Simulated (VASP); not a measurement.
Runs of VASP 6.6.1 on ZrTiN2. The structure is tetragonal, space group P4/mmm (No. 123). The conventional cell has a = 3.159 Å, b = 3.159 Å, c = 4.460 Å, α = 90.00°, β = 90.00°, γ = 90.00°. Around Zr (site symmetry 4/mmm) lie 6 N at 2.23 Å. Ti (site symmetry 4/mmm) is surrounded by 6 N at 2.23 Å. Around N (site symmetry 4/mmm) lie 2 Ti at 2.23 Å and 4 Zr at 2.23 Å. Around N (site symmetry 4/mmm) lie 2 Zr at 2.23 Å and 4 Ti at 2.23 Å. The cell comes from a database or a generator and needn't be the stable form of this composition.

| task | level | potentials or basis | U | cell | k mesh | cutoff (eV) | smearing | gap on the mesh (eV) | pressure (GPa) | relaxed volume (Å³/atom) |
| --- | --- | --- | --- | --- | --- | --- | --- | --- | --- | --- |
| relaxation of cell and atoms | LDA+U | VASP PAW LDA potentials, release 64 (Zr_sv, Ti_sv, N) | Ti d U = 3 eV, Zr d U = 3 eV | relaxed | 6 × 6 × 5 | 600 | fermi-dirac 0.05 eV | none | 0.0 | 10.86 |
| relaxation of cell and atoms | LDA+U | VASP PAW LDA potentials, release 64 (Zr_sv, Ti_sv, N) | Ti d U = 8 eV, Zr d U = 8 eV | relaxed | 6 × 6 × 5 | 600 | fermi-dirac 0.05 eV | none | 0.2 | 11.47 |
| relaxation of cell and atoms | LDA+U | VASP PAW LDA potentials, release 64 (Zr_sv, Ti_sv, N) | Ti d U = 5 eV, Zr d U = 5 eV | relaxed | 6 × 6 × 5 | 600 | fermi-dirac 0.05 eV | none | 0.0 | 11.10 |
| relaxation of cell and atoms | LDA | VASP PAW LDA potentials, release 64 (Zr_sv, Ti_sv, N) | - | relaxed | 6 × 6 × 5 | 600 | fermi-dirac 0.05 eV | none | -0.1 | (b) |
| relaxation of cell and atoms | LDA+U | VASP PAW LDA potentials, release 64 (Zr_sv, Ti_sv, N) | Ti d U = 6 eV, Zr d U = 6 eV | relaxed | 6 × 6 × 5 | 600 | fermi-dirac 0.05 eV | none | 0.1 | (c) |
| relaxation of cell and atoms | LDA+U | VASP PAW LDA potentials, release 64 (Zr_sv, Ti_sv, N) | Ti d U = 2 eV, Zr d U = 2 eV | relaxed | 6 × 6 × 5 | 600 | fermi-dirac 0.05 eV | none | 0.2 | 10.73 |
| single point | LDA | VASP PAW LDA potentials, release 54 (Zr_sv, Ti_sv, N) | - | as given | 8 × 8 × 6 | 520 | gaussian 0.1 eV | none | (a) | - |
| relaxation of cell and atoms | LDA+U | VASP PAW LDA potentials, release 64 (Zr_sv, Ti_sv, N) | Ti d U = 4 eV, Zr d U = 4 eV | relaxed | 6 × 6 × 5 | 600 | fermi-dirac 0.05 eV | none | 0.0 | 10.98 |

Alike in all rows: no spin polarisation.

Task: Fill in the values left out.

Result: (a) -14.6; (b) 10.50; (c) 11.22.

Caveats: U without spin polarisation on a metal has little footing (some runs).

A k mesh can miss the band edges, and the runs leave out spin-orbit coupling on Zr.

A gap of «none» marks a metal or a gap under the smearing width.

Not every run made on this cell is shown here.

Wall times with 4 atoms in the input: LDA single point, 27 s on one MPI rank of Intel Xeon Platinum 8488C (Sapphire Rapids); LDA+U cell relaxation (6 runs), 4.2 to 8.4 min each on one MPI rank of Intel Xeon 6975P-C (Granite Rapids); LDA cell relaxation, 7.3 min on one MPI rank of Intel Xeon 6975P-C (Granite Rapids). Launch command: `mpirun -np 1 vasp_std > vasp.out`. The times give a sense of scale, and aren't a controlled comparison. The hosts were shared, so the times are rough.
